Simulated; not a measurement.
**ZnCu2SiS4: gradients and densities at the nuclei**

Wanted: quadrupolar parameters for every site of ZnCu2SiS4, with a sense of how robust they are. The cell is a computed entry of the Materials Project. Planned: a single point, then r2SCAN.

Computed with an electronic-structure code (DFT, PBE, plane-wave PAW, default files, scalar-relativistic, as far as a step names no other, unless a step's input says otherwise).

1 further run of the same task is left out (it didn't finish).

## 1. The starting structure

It takes space group Pmn2_1 (No. 31, orthorhombic). Conventional cell: a = 7.285 Å, b = 6.396 Å, c = 6.100 Å, α = 90.00°, β = 90.00°, γ = 90.00°. Zn (site symmetry m) has 4 S at 2.31 to 2.36 Å as nearest neighbours. Si (site symmetry m) has 4 S at 2.13 to 2.15 Å as nearest neighbours. Cu (site symmetry 1) has 4 S at 2.26 to 2.30 Å as nearest neighbours. S (site symmetry m) is surrounded by 1 Si at 2.13 Å and 2 Cu at 2.29 Å and 1 Zn at 2.33 Å. Around S (site symmetry 1) lie 1 Si at 2.15 Å and 2 Cu at 2.26 to 2.30 Å and 1 Zn at 2.36 Å. Around S (site symmetry m) lie 1 Si at 2.14 Å and 2 Cu at 2.29 Å and 1 Zn at 2.31 Å.

As a file:

```
Zn Si Cu S
1.0
     7.28501    0.00000    0.00000
     0.00000    6.39640    0.00000
     0.00000    0.00000    6.10021
Zn Si Cu S
2 2 4 8
Cartesian
  3.6425 4.1595 2.0964
  0.0000 2.2369 5.1466
  0.0000 4.2886 2.1055
  3.6425 2.1078 5.1556
  1.8012 1.1003 2.0357
  5.4838 1.1003 2.0357
  1.8413 5.2961 5.0858
  5.4437 5.2961 5.0858
  0.0000 2.2760 2.8140
  1.7309 5.3354 2.8248
  5.5541 5.3354 2.8248
  3.6425 2.0412 3.0149
  3.6425 4.1204 5.8641
  1.9116 1.0610 5.8749
  5.3734 1.0610 5.8749
  0.0000 4.3552 6.0650
```

## 2. Gradients at the starting positions

input.yaml reads:

```yaml
crystal:
  lattice:
    - [7.28501161, 0.0, 0.0]
    - [0.0, 6.39640144, 0.0]
    - [0.0, 0.0, 6.10021271]
  atoms:
    - { symbol: Zn, position: [0.5, 0.65029402, 0.34366827] }
    - { symbol: Zn, position: [0.0, 0.34970598, 0.84366827] }
    - { symbol: Si, position: [0.0, 0.67047844, 0.34514654] }
    - { symbol: Si, position: [0.5, 0.32952156, 0.84514654] }
    - { symbol: Cu, position: [0.24724259, 0.17202416, 0.333706] }
    - { symbol: Cu, position: [0.75275741, 0.17202416, 0.333706] }
    - { symbol: Cu, position: [0.25275741, 0.82797584, 0.833706] }
    - { symbol: Cu, position: [0.74724259, 0.82797584, 0.833706] }
    - { symbol: S, position: [0.0, 0.35582266, 0.46130232] }
    - { symbol: S, position: [0.23760188, 0.83412416, 0.46306874] }
    - { symbol: S, position: [0.76239812, 0.83412416, 0.46306874] }
    - { symbol: S, position: [0.5, 0.31911112, 0.49423371] }
    - { symbol: S, position: [0.5, 0.64417734, 0.96130232] }
    - { symbol: S, position: [0.26239812, 0.16587584, 0.96306874] }
    - { symbol: S, position: [0.73760188, 0.16587584, 0.96306874] }
    - { symbol: S, position: [0.0, 0.68088888, 0.99423371] }
kpoints:
  mp_grid: { grid: [4, 5, 5] }
scf:
  occupations: { method: fermi_dirac, width: 0.02 }
hamiltonian:
  xc: pbe
  pseudopotentials: { kind: paw }
output:
  forces: true
  stress: true
  populations: true
  efg:
    quadrupole_moments_barn: { Zn: 0.122, Cu: -0.22, S: -0.0694 }
    contact_densities: true
  write_density: true
  write_potential: true
  elf: true
  volumetric_format: npy
```

Launch:

```
$ dft run input.yaml --threads 1 --pin off --max-ram 2560MiB --backend cpu --events-out ev --progress --plain --runs-dir out
```

The program printed:

```text
Warning: RAYON_NUM_THREADS=1 ignored (pool sized by the plan → 1); use --threads N
Engine: dft, x86_64-unknown-linux-gnu
Pseudopotentials: kind: paw
Pseudopotential: Zn, paw, valence charge 12, recommended cutoff 420 eV (normal), Zn.paw
Pseudopotential: Si, paw, valence charge 4, recommended cutoff 420 eV (normal), Si.paw
Pseudopotential: Cu, paw, valence charge 19, recommended cutoff 420 eV (normal), Cu.paw
Pseudopotential: S, paw, valence charge 6, recommended cutoff 420 eV (normal), S.paw
Functional definition: PBE
  parameter kappa = 0.804
  parameter beta = 0.06672455060314922
  exchange = pbe_x(kappa = kappa, mu = beta*pi^2/3)
  correlation = pbe_c(beta = beta)
Crystal: 16 atoms, lattice volume = 284.257 Å³
Basis set: ecut = 420 eV, 5561 PW (Γ), exchange–correlation on 100×90×90 points (8 copies of the dense FFT grid, shifted against one another)
Bands: 94, of which v1, the nominal top of the filled ones, is band 78 counted from 1 (77 counted from 0)
Symmetry: 4 space group operations
Space group: Pmn21 (ITA 31), of the structure as read, at distance tolerance 6.6e-5 Å
k-points: 27 of 100 (time reversal used)
Non-local potential: Zn, projectors of the file, l = 0: 2, l = 1: 2, l = 2: 3, l = 3: 1
Non-local potential: Si, projectors of the file, l = 0: 2, l = 1: 2, l = 2: 2
Non-local potential: Cu, projectors of the file, l = 0: 3, l = 1: 2, l = 2: 3, l = 3: 1
Non-local potential: S, projectors of the file, l = 0: 2, l = 1: 2, l = 2: 2
PAW form: soft (Blöchl's): semilocal exchange-correlation on the pseudo side does not see the compensation charge
PAW one-centre angular grid: Zn, 590 points (default); XC on 64 Gauss nodes
PAW one-centre angular grid: Si, 110 points (default); XC on 64 Gauss nodes
PAW one-centre angular grid: Cu, 590 points (default); XC on 64 Gauss nodes
PAW one-centre angular grid: S, 110 points (default); XC on 64 Gauss nodes
Initial density: superposition of atomic densities (neutral atoms: chi_scale 0, normalization atom), corrected by the library's trained network
Initial wavefunctions: pseudopotential atomic-orbital guess
Functional: x = pbe(κ = 0.804, μ = 0.2195149727645171), c = pbe(β = 0.06672455060314922)
SCF iter   1: F=—  HF=-41635.677052 eV  |F-HF|=—  |Δ(HF+E_count)|=         —  Δρ=8.48e-4  dr2=1.67e-3  ethr=1.77e-3  ⟨swp⟩=6.7  Hψ=10725  notcnv=0  defer=33
preconditioner: auto → Resta (q_TF=auto, 2.469 Å⁻¹)  ε∞=8.1  [insulator: Δε(μ)=1.435 eV  Ē_g=9.204 eV  σ=0.020 eV  W_gap=1.00  n_scr=80 (ndim 8)  ℏωp=24.5 eV  f_vac=0.023  D(μ)=0.00/eV (n_scr^D=0)  ε∞_Penn≈8.1]
SCF iter   2: F=—  HF=-41635.675542 eV  |F-HF|=—  |Δ(HF+E_count)|=   1.51e-3  Δρ=7.60e-4  dr2=1.38e-3  ethr=1.07e-6  ⟨swp⟩=3.3  Hψ=6401  notcnv=0  defer=193
SCF iter   3: F=—  HF=-41635.676135 eV  |F-HF|=—  |Δ(HF+E_count)|=   5.93e-4  Δρ=7.32e-4  dr2=8.92e-4  ethr=8.82e-7  ⟨swp⟩=2.4  Hψ=3792  notcnv=0  defer=193
SCF iter   4: F=—  HF=-41635.676175 eV  |F-HF|=—  |Δ(HF+E_count)|=   4.07e-5  Δρ=1.78e-4  dr2=7.93e-5  ethr=5.72e-7  ⟨swp⟩=2.1  Hψ=3450  notcnv=0  defer=193
SCF iter   5: F=—  HF=-41635.676151 eV  |F-HF|=—  |Δ(HF+E_count)|=   2.40e-5  Δρ=5.46e-5  dr2=1.19e-5  ethr=5.08e-8  ⟨swp⟩=2.0  Hψ=3410  notcnv=0  defer=193
SCF iter   6: F=—  HF=-41635.676161 eV  |F-HF|=—  |Δ(HF+E_count)|=   1.01e-5  Δρ=3.92e-5  dr2=3.69e-6  ethr=7.62e-9  ⟨swp⟩=2.0  Hψ=3970  notcnv=0  defer=193
SCF iter   7: F=—  HF=-41635.676161 eV  |F-HF|=—  |Δ(HF+E_count)|=   2.89e-7  Δρ=1.41e-5  dr2=5.81e-7  ethr=2.37e-9  ⟨swp⟩=2.0  Hψ=3573  notcnv=0  defer=193
SCF iter   8: F=-41635.676161 eV  HF=-41635.676161 eV  |F-HF|=3.68e-8  |Δ(HF+E_count)|=   2.66e-7  Δρ=6.07e-6  dr2=6.95e-8  ethr=6.41e-11  ⟨swp⟩=12.6  Hψ=19227  notcnv=0
SCF 1 converged in 8 iterations: F = -41635.676161 eV  dr2 = 6.95e-8
SCF converged after 8 iterations
Free energy (F): -41635.676161 eV
Harris-Foulkes:  -41635.676161 eV  (|F-HF|=3.68e-8)
Internal energy: -41635.676161 eV  (E = F + TS)
E sigma→0 (E₀):  -41635.676161 eV
Fermi energy:    9.023310 eV
--- Per-component energies (eV) ---
  E_band       = -1913.134151
  E_kinetic    = 2415.259349
  E_local      = -28455.456278  (includes V_loc(G=0)·N_el)
  E_nonlocal   = 3094.521568
  E_hartree    = 12544.002359
  E_xc         = -1521.910207
  E_vxc        = -1362.351659  (∫ρ·V_xc dr)
  E_paw        = -16161.417761  (= ΣΔE_a)
  E_vpaw       = -2693.145618  (= ΣTr[D̂ρ^β])
  E_aug_tail   = 0.000368  (compensation charges beyond the density's cutoff)
  E_ewald      = -13550.675560
  E_smearing   = -0.000000  (= −TS)
  E_closure    = -0.000000  (closes the sum)
  Σ components = -41635.676161   (vs F -41635.676161, Δ=0.00e0)
--- Forces (eV/Å), atoms counted from 1 ---
  atom   1  Zn     0.00000000     0.01717197     0.00779336
  atom   2  Zn     0.00000000    -0.01717197     0.00779336
  atom   3  Si    -0.00000000    -0.01235135    -0.00599929
  atom   4  Si    -0.00000000     0.01235135    -0.00599929
  atom   5  Cu     0.01004484    -0.00125280     0.02441808
  atom   6  Cu    -0.01004484    -0.00125280     0.02441808
  atom   7  Cu    -0.01004484     0.00125280     0.02441808
  atom   8  Cu     0.01004484     0.00125280     0.02441808
  atom   9  S      0.00000000    -0.16122596    -0.01887464
  atom  10  S      0.07846440     0.13047871     0.04794558
  atom  11  S     -0.07846440     0.13047871     0.04794558
  atom  12  S      0.00000000    -0.08750631    -0.12765176
  atom  13  S      0.00000000     0.16122596    -0.01887464
  atom  14  S     -0.07846440    -0.13047871     0.04794558
  atom  15  S      0.07846440    -0.13047871     0.04794558
  atom  16  S      0.00000000     0.08750631    -0.12765176
  max |Σ_I F_I| component: 1.00e-5 eV/Å
--- Stress (GPa, compression-positive) ---
        3.040136       0.000000       0.000000
        0.000000       3.010757       0.000000
        0.000000       0.000000       3.218115
  P = ⅓ Tr σ = 3.0897 GPa (30.897 kbar)
--- PAW observables at the nuclei: V_zz in 10²¹ V/m², potentials from the cell's mean, atoms counted from 1 ---
  atom   1  Zn V_zz =    +1.470650   η = 0.6079   by run symmetry: allowed   C_q = +4.3383 MHz
            electrostatic potential = -3942.242679 V   contact ρ = 166604.624292 e/Å³
  atom   2  Zn V_zz =    +1.470650   η = 0.6079   by run symmetry: allowed   C_q = +4.3383 MHz
            electrostatic potential = -3942.242679 V   contact ρ = 166604.624292 e/Å³
  atom   3  Si V_zz =    +0.334848   η = 0.1349   by run symmetry: allowed
            electrostatic potential = -1358.065610 V   contact ρ = 12809.204362 e/Å³
  atom   4  Si V_zz =    +0.334848   η = 0.1349   by run symmetry: allowed
            electrostatic potential = -1358.065610 V   contact ρ = 12809.204362 e/Å³
  atom   5  Cu V_zz =    -1.618399   η = 0.8426   by run symmetry: allowed   C_q = +8.6092 MHz
            electrostatic potential = -3755.289667 V   contact ρ = 147549.543308 e/Å³
  atom   6  Cu V_zz =    -1.618399   η = 0.8426   by run symmetry: allowed   C_q = +8.6092 MHz
            electrostatic potential = -3755.289667 V   contact ρ = 147549.543308 e/Å³
  atom   7  Cu V_zz =    -1.618399   η = 0.8426   by run symmetry: allowed   C_q = +8.6092 MHz
            electrostatic potential = -3755.289667 V   contact ρ = 147549.543308 e/Å³
  atom   8  Cu V_zz =    -1.618399   η = 0.8426   by run symmetry: allowed   C_q = +8.6092 MHz
            electrostatic potential = -3755.289667 V   contact ρ = 147549.543308 e/Å³
  atom   9  S  V_zz =    +8.954306   η = 0.7101   by run symmetry: allowed   C_q = -15.0261 MHz
            electrostatic potential = -1633.550178 V   contact ρ = 19765.025798 e/Å³
  atom  10  S  V_zz =    +8.529468   η = 0.3717   by run symmetry: allowed   C_q = -14.3132 MHz
            electrostatic potential = -1633.477196 V   contact ρ = 19765.174154 e/Å³
  atom  11  S  V_zz =    +8.529468   η = 0.3717   by run symmetry: allowed   C_q = -14.3132 MHz
            electrostatic potential = -1633.477196 V   contact ρ = 19765.174154 e/Å³
  atom  12  S  V_zz =   +10.210724   η = 0.4334   by run symmetry: allowed   C_q = -17.1345 MHz
            electrostatic potential = -1633.604860 V   contact ρ = 19764.746612 e/Å³
  atom  13  S  V_zz =    +8.954306   η = 0.7101   by run symmetry: allowed   C_q = -15.0261 MHz
            electrostatic potential = -1633.550178 V   contact ρ = 19765.025798 e/Å³
  atom  14  S  V_zz =    +8.529468   η = 0.3717   by run symmetry: allowed   C_q = -14.3132 MHz
            electrostatic potential = -1633.477196 V   contact ρ = 19765.174154 e/Å³
  atom  15  S  V_zz =    +8.529468   η = 0.3717   by run symmetry: allowed   C_q = -14.3132 MHz
            electrostatic potential = -1633.477196 V   contact ρ = 19765.174154 e/Å³
  atom  16  S  V_zz =   +10.210724   η = 0.4334   by run symmetry: allowed   C_q = -17.1345 MHz
            electrostatic potential = -1633.604860 V   contact ρ = 19764.746612 e/Å³
--- Band table (eV; the first three rows and the last of 27) ---
  k-point 0: bands = ["-103.4121", "-103.4121", "-103.4121", "-103.4121", "-60.8322", "-60.8322", "-60.8317", "-60.8317", "-60.8249", "-60.8249", "-60.8247", "-60.8247", "-60.7767", "-60.7767", "-60.7766", "-60.7765", "-7.0212", "-6.3440", "-5.4031", "-5.4029", "-5.3817", "-5.1269", "-5.0666", "-5.0381", "-0.3976", "-0.0160", "0.9292", "0.9564", "0.9697", "1.0170", "1.0442", "1.0745", "1.1094", "1.1226", "1.1269", "1.1665", "1.7538", "2.0196", "2.1162", "2.4764", "2.7742", "3.0207", "3.2567", "3.3110", "3.3551", "3.4909", "4.0108", "4.1163", "4.2099", "4.2916", "4.5277", "4.6036", "4.7141", "4.7494", "4.8646", "4.9008", "5.1086", "5.2959", "6.1437", "6.2958", "6.3551", "6.3658", "6.4454", "6.4849", "6.5322", "6.5341", "6.5342", "6.6772", "6.6869", "6.7350", "6.9137", "7.1961", "7.3055", "7.4407", "8.0426", "8.0481", "8.1489", "8.3016", "9.7419", "10.2577", "10.8012", "11.3688", "11.5008", "11.5101", "11.7036", "12.2015", "12.2282", "12.6818", "12.8828", "13.2280", "13.3474", "13.4859", "13.9107", "14.3536"]
  k-point 1: bands = ["-103.4122", "-103.4122", "-103.4121", "-103.4121", "-60.8322", "-60.8322", "-60.8317", "-60.8317", "-60.8249", "-60.8248", "-60.8247", "-60.8247", "-60.7767", "-60.7767", "-60.7766", "-60.7766", "-6.9411", "-6.3591", "-5.4459", "-5.3687", "-5.3647", "-5.1497", "-5.1173", "-5.0957", "-0.3864", "-0.0391", "0.8979", "0.9545", "0.9575", "1.0053", "1.0272", "1.0807", "1.1128", "1.1400", "1.1608", "1.2462", "1.6880", "1.8534", "2.1390", "2.6876", "2.6949", "2.7135", "3.2786", "3.4227", "3.4645", "3.5657", "4.1186", "4.1521", "4.1889", "4.4121", "4.5665", "4.6728", "4.7048", "4.7795", "4.8511", "4.9338", "5.1489", "5.3131", "6.2092", "6.3068", "6.3285", "6.4231", "6.4468", "6.4581", "6.4972", "6.5138", "6.6770", "6.6933", "6.7155", "6.7358", "7.0237", "7.0878", "7.4248", "7.4651", "7.6102", "7.9307", "8.0901", "8.2193", "10.1162", "10.1949", "10.9542", "11.1031", "11.3202", "11.6932", "11.7124", "12.0965", "12.4266", "12.5385", "12.5899", "13.2396", "13.2849", "13.7034", "13.8034", "13.9211"]
  k-point 2: bands = ["-103.4122", "-103.4121", "-103.4121", "-103.4121", "-60.8322", "-60.8322", "-60.8317", "-60.8317", "-60.8248", "-60.8248", "-60.8248", "-60.8247", "-60.7767", "-60.7767", "-60.7766", "-60.7766", "-6.7284", "-6.4833", "-5.4602", "-5.3100", "-5.2893", "-5.2803", "-5.2043", "-5.1756", "-0.3032", "-0.1505", "0.8757", "0.9137", "0.9658", "0.9867", "0.9912", "1.0334", "1.1255", "1.1449", "1.1771", "1.2503", "1.7064", "1.7092", "2.4942", "2.4970", "2.5261", "3.0181", "3.3632", "3.4513", "3.4677", "3.5592", "3.9364", "4.0690", "4.3089", "4.4266", "4.6668", "4.6890", "4.8101", "4.8305", "4.9968", "5.1144", "5.2411", "5.3087", "6.2601", "6.2695", "6.3994", "6.4331", "6.4350", "6.4389", "6.4926", "6.5599", "6.7082", "6.7163", "6.7452", "6.8686", "7.0633", "7.0709", "7.1697", "7.5319", "7.7113", "7.8006", "7.9920", "8.0437", "10.0697", "10.2047", "10.7918", "11.2061", "11.2740", "11.6093", "11.9208", "11.9608", "12.2114", "12.4269", "12.6382", "13.0641", "13.1597", "13.2884", "13.5562", "13.8481"]
  k-point 26: bands = ["-103.4121", "-103.4121", "-103.4121", "-103.4121", "-60.8320", "-60.8320", "-60.8319", "-60.8319", "-60.8248", "-60.8248", "-60.8248", "-60.8248", "-60.7767", "-60.7767", "-60.7766", "-60.7766", "-6.4295", "-6.4291", "-5.5035", "-5.4918", "-5.4044", "-5.3877", "-5.2763", "-5.2709", "-0.0685", "-0.0671", "0.8814", "0.8985", "0.9197", "0.9397", "1.0527", "1.0555", "1.1391", "1.1392", "1.3283", "1.3444", "2.1259", "2.1334", "2.4254", "2.5404", "2.7455", "2.9300", "3.2038", "3.2697", "3.4490", "3.5010", "3.9716", "3.9904", "4.3115", "4.3191", "4.5051", "4.5397", "4.7223", "4.7330", "5.0070", "5.0500", "5.1461", "5.1576", "6.1949", "6.2263", "6.2955", "6.3213", "6.3493", "6.3958", "6.4645", "6.5116", "6.8082", "6.8415", "6.9154", "6.9591", "7.0954", "7.1660", "7.2418", "7.2788", "7.3591", "7.4334", "7.5718", "7.6018", "10.8435", "11.0230", "11.1135", "11.2557", "11.5373", "11.5486", "11.9183", "12.0399", "12.7453", "12.7555", "13.0201", "13.0811", "13.3190", "13.5026", "13.6413", "13.6769"]
--- Löwdin populations: 16 sites ---
  site symbol       q [e]
     0     Zn     10.7228
     1     Zn     10.7228
     2     Si      3.3225
     3     Si      3.3225
     4     Cu     18.4101
     5     Cu     18.4101
     6     Cu     18.4101
     7     Cu     18.4101
     8      S      6.5809
     9      S      6.5719
    10      S      6.5719
    11      S      6.5982
    12      S      6.5809
    13      S      6.5719
    14      S      6.5719
    15      S      6.5982
  spilling = 0.010405 (of n_electrons = 156.000000)
```

It took 66 s on 1 thread of Intel Xeon 6975P-C (Granite Rapids), shared host; peak memory 0.9 GiB.

At the end: gap on the mesh 1.44 eV, largest force 0.162 eV/Å, pressure 3.1 GPa.

Like atoms gathered into sites:

| site | atoms | first shell | V_zz (10²¹ V/m²) | η | C_Q (MHz) |
| --- | --- | --- | --- | --- | --- |
| Zn | 1, 2 | 4 S at 2.31–2.36 Å | 1.47 | 0.61 | 4.34 (⁶⁷Zn) |
| Si | 3, 4 | 4 S at 2.13–2.15 Å | 0.33 | 0.13 | – |
| Cu | 5, 6, 7, 8 | 4 S at 2.26–2.30 Å | -1.62 | 0.84 | 8.61 (⁶³Cu) |
| S9 | 9, 13 | 1 Si at 2.13 Å, 2 Cu at 2.29 Å, 1 Zn at 2.33 Å | 8.95 | 0.71 | -15.0 (³³S) |
| S10 | 10, 11, 14, 15 | 1 Si at 2.15 Å, 2 Cu at 2.26–2.30 Å, 1 Zn at 2.36 Å | 8.53 | 0.37 | -14.3 (³³S) |
| S12 | 12, 16 | 1 Si at 2.14 Å, 2 Cu at 2.29 Å, 1 Zn at 2.31 Å | 10.21 | 0.43 | -17.1 (³³S) |

Conventions: |V_zz| ≥ |V_yy| ≥ |V_xx|, η = (V_xx − V_yy)/V_zz, C_Q = eQV_zz/h. Nuclear quadrupole moments: year-2017 set (Pyykkö). A dash under C_Q marks elements without a common quadrupolar isotope.

Direction of the V_zz axis (Cartesian unit vector):

```
site  atom      x      y      z
  Zn     1   0.00   0.83   0.56
  Si     3   0.00   0.66   0.75
  Cu     5  -0.33   0.65   0.68
  S9     9   0.00   0.90  -0.43
 S10    10   0.87   0.40   0.29
 S12    12   0.00  -0.04   1.00
```

Density in a lattice plane of the grid's cell (edges 6.40 and 6.10 Å, at 0.000 of the third edge), which holds Zn and Si and S.

Values in e/Å³, 12 rows by 12 columns:
```
 0.03  0.04  0.14  0.77  6.72  2.18  0.50  0.97  0.94  1.05  0.40  0.09
 0.03  0.04  0.16  1.53 35.34  8.00  0.45  0.34  0.46  0.38  0.13  0.05
 0.02  0.03  0.10  0.55  2.81  1.19  0.20  0.09  0.09  0.09  0.06  0.03
 0.02  0.02  0.07  0.24  0.48  0.39  0.15  0.06  0.04  0.04  0.04  0.03
 0.02  0.03  0.11  0.48  1.04  0.85  0.31  0.11  0.08  0.08  0.06  0.04
 0.03  0.04  0.21  0.88  0.61  0.97  0.70  0.32  0.23  0.23  0.14  0.06
 0.04  0.06  0.24  0.96  0.68  1.06  0.93  0.51  0.20  0.33  0.23  0.09
 0.04  0.05  0.14  0.47  0.80  0.73  0.56  0.36  0.08  0.23  0.21  0.07
 0.03  0.03  0.07  0.13  0.19  0.18  0.22  0.36  0.43  0.37  0.16  0.05
 0.02  0.02  0.03  0.04  0.04  0.06  0.14  0.46  0.82  0.56  0.17  0.04
 0.02  0.02  0.04  0.05  0.06  0.09  0.24  0.82  1.16  1.01  0.34  0.06
 0.03  0.03  0.07  0.17  0.35  0.28  0.43  1.13  0.13  1.01  0.53  0.09
```
Columns run along the first of these edges and rows up along the second, over one cell in 12 and 12 even steps from the bottom left corner. Atoms in the plane (fractional): Zn at (0.35, 0.84), Si at (0.67, 0.35), S at (0.36, 0.46), S at (0.68, 0.99).

ELF in the same plane.

Ten even steps from '0' (0.00) to '9' (0.90):
```
000011111112599612798630
000111100001379877998520
000111100001257888875210
000112100001124555532100
000011210011111111110000
000011222222210000000000
000013456665420000000000
000025899998642100000000
000147888888764222211000
000257852158886433332100
000268840038998423443100
000258974369997322343210
000147998889995243233210
000124788777764232233100
000012345443345666542100
000000111111247999863100
000000000001368999975200
000000000012578999887410
000000111124788533788620
000001112223798300599730
```
Columns run along the first of these edges and rows up along the second, over one cell in 24 and 20 even steps from the bottom left corner. Atoms in the plane (fractional): Zn at (0.35, 0.84), Si at (0.67, 0.35), S at (0.36, 0.46), S at (0.68, 0.99).

Both are smooth fields of the valence electrons: close to the nuclei they are not physical.

Outside the cores ELF peaks at 0.90 on the S–Si line, 1.1 Å from S; 0.90 on the S–Zn line, 0.8 Å from S.

[end of part 1 of 2]
